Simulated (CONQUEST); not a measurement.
Crystal: CdTe.

```xyz
4
Lattice="4.5326 0.0000 0.0000 0.0000 4.5326 0.0000 0.0000 0.0000 6.4100" Properties=species:S:1:pos:R:3 pbc="T T T"
Te    0.0000    2.2663    1.6025
Te    2.2663    0.0000    4.8075
Cd    0.0000    0.0000    0.0000
Cd    2.2663    2.2663    3.2050
```

```yaml
Program: CONQUEST 1.3
Task: single point
Functional: PBE
Potentials_or_basis: PseudoDojo NC PBE, SZ, grid cutoff 120 Ha
k_mesh: 6 × 6 × 4
Occupations: fermi-dirac, width 0.05 eV
Spin: no spin polarisation
```

On this cell: pressure 10.1 GPa; largest force zero by symmetry; band gap on the k mesh 0.46 eV.

The same run follows on a disturbed copy (atoms moved at random, drawn with an rms of 0.05 Å):

```xyz
4
Lattice="4.5326 0.0000 0.0000 0.0000 4.5326 0.0000 0.0000 0.0000 6.4100" Properties=species:S:1:pos:R:3 pbc="T T T"
Te    2.2350    0.0044    4.7565
Te    4.5013    2.2707    1.5515
Cd    2.2470    2.2735    3.2266
Cd    4.5133    0.0072    0.0216
```

What changes?

The energy moves by +9.1 meV/atom; pressure 10.3 GPa; largest force 0.513 eV/Å; band gap on the k mesh 0.41 eV.

Forces on the atoms (eV/Å):
```
Te   0.066  0.026  0.508
Te   0.066  0.026  0.508
Cd  -0.042 -0.037 -0.487
Cd  -0.042 -0.037 -0.487
```

The forces don't sum to zero, so they hold noise of the program's grid.

Caveats: the atomic basis is small; spin-orbit coupling is left out, which moves the levels of the heavy elements; the basis of atomic orbitals isn't converged, which shifts pressures, moduli and gaps.

A k mesh can miss the band edges.

Time and hardware: of two timed runs behind this (PBE single point), the shorter took 15 s of wall time and the longer 16 s, on one thread of Intel Xeon Platinum 8375C (Ice Lake). Launch command: `Conquest`. The hosts were shared with other jobs.
